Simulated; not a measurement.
# ThGe2 (Cmmm): exact exchange against the cheap answer

The task here is to estimate one member of a computed series from the others.

Method: DFT at several levels, plane waves, PAW.

8 further runs of the same task are left out: 1 for a known fault of the program, 1 that didn't finish, 6 set aside as unsound or not needed.

### The system as given

Symmetry: Cmmm, No. 65, orthorhombic system. Conventional cell: a = 4.064 Å, b = 16.706 Å, c = 4.174 Å, α = 90.00°, β = 90.00°, γ = 90.00°. Around Ge (site symmetry m2m) lie 2 Ge at 2.60 Å. Ge (site symmetry mmm) is surrounded by 4 Ge at 2.91 Å and 4 Th at 3.07 Å. Ge (site symmetry mmm) has 4 Ge at 2.91 Å and 4 Th at 3.11 Å as nearest neighbours. Th (site symmetry m2m) has 10 Ge at 3.07 to 3.40 Å as nearest neighbours.

Coordinates:

```
Ge Th
1.0
     2.03192   -8.35296    0.00000
     2.03192    8.35296    0.00000
     0.00000    0.00000    4.17434
Ge Th
4 2
Direct
  0.29847 0.70153 0.50000
  0.70153 0.29847 0.50000
  0.50000 0.50000 0.00000
  0.00000 0.00000 0.50000
  0.13783 0.86217 0.00000
  0.86217 0.13783 0.00000
```

An earlier run at PBE left this cell at 23.616 Å³/atom and 0.00 GPa (6×6×6 mesh), a metal on this mesh.

All runs below keep this geometry.

Levels to run, all on a 4×4×4 mesh: PBE; HSE06 form (fraction 0.2); HSE06 form (screening 0.6 Å⁻¹); HSE06 form (fraction 0.5). Hardware: 8 threads of Arm Neoverse V2, shared host.

Set-up of the first run:

File input.yaml:

```yaml
crystal:
  lattice:
    - [2.0319186775, -8.3529613877, 0.0]
    - [2.0319186775, 8.3529613877, 0.0]
    - [0.0, 0.0, 4.1743405304]
  atoms:
    - { symbol: Ge, position: [0.2984722274, 0.7015277726, 0.5] }
    - { symbol: Ge, position: [0.7015277726, 0.2984722274, 0.5] }
    - { symbol: Ge, position: [0.5, 0.5, 0.0] }
    - { symbol: Ge, position: [0.0, 0.0, 0.5] }
    - { symbol: Th, position: [0.1378319821, 0.8621680179, 0.0] }
    - { symbol: Th, position: [0.8621680179, 0.1378319821, 0.0] }
basis:
  ecutwfc: 420
  ecutrho_ratio: 4
kpoints:
  mp_grid: { grid: [4, 4, 4] }
hamiltonian:
  xc: pbe
scf:
  occupations: { method: gaussian, width: 0.05 }
output:
  forces: true
  stress: true
  eigenvalues: true
  populations: true
  hubbard: { sites: [{ species: Th, l: f }] }
  write_density: true
  write_potential: true
  elf: true
  volumetric_format: npy
```

Command:

```
> dft run input.yaml --threads 8 --pin off --max-ram 12288MiB --backend cpu --events-out ev --progress --plain --runs-dir out
```

Among the steps run: PBE; HSE06 form (fraction 0.2); HSE06 form (screening 0.6 Å⁻¹); HSE06 form (fraction 0.5).

One table of the session follows, with a row left open; its other results are not shown here.

It belongs to the step «The sweep». 

| level | pressure (GPa) |
| --- | --- |
| PBE | -0.1 |
| HSE06 form (fraction 0.2) | -1.3 |
| HSE06 form (screening 0.6 Å⁻¹) | -0.6 |
| HSE06 form (fraction 0.5) | ? |

Q: Estimate the row for HSE06 form (fraction 0.5) from the others.

The run gave: pressure (GPa): -2.8. In the column «pressure (GPa)» it is the lowest.

To keep in mind: «metal» means no gap on the mesh; bands that overlap can still move apart without opening one. Gaps are over this coarse mesh alone, and total energies of different levels can't be compared. The program warned that the SCF threshold is loose for the stress of this hybrid run. For a metal under a hybrid functional this mesh is coarse. Warnings in the runs' records: stress scf threshold loose, filled band counts differ across k points, stress exchange threshold loose.

Cost: 5 timed runs behind this (inputs of 6 atoms) took 1.9 to 50 s of wall time each (median 40 s), on 8 threads of Arm Neoverse V2. Among them: PBE single point, 1.9 s; PBE fixed-volume relaxation, 5.9 s. The times give a sense of scale, and aren't a controlled comparison. The machines were shared, and the program was a development build.
